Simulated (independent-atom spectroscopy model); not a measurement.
**Microprobe k-ratios of As₂Ir**

Material: As₂Ir, density 10.917 g/cm³ (from a cell in the Crystallography Open Database). k-ratios are calculated against notional pure-element standards by Monte Carlo with 8000 tracks; absorption is included, secondary fluorescence is not, and H to Be give no line.

Beam 10 keV at normal incidence, take-off angle 52.5°.

| line | mass share (%) | k-ratio | k / mass fraction | escaping fraction | mean depth (nm) |
| --- | --- | --- | --- | --- | --- |
| As Lα | 43.8 | 0.444 | 1.01 | 0.80 | 87 |
| Ir Mα | 56.2 | 0.467 | 0.83 | 0.81 | 82 |

Run: 0.40 s of CPU time on 1 thread of Intel(R) Xeon(R) Processor @ 2.60GHz (shared host), peak memory 0.87 GiB. The time includes the standards where they had not yet been cached.
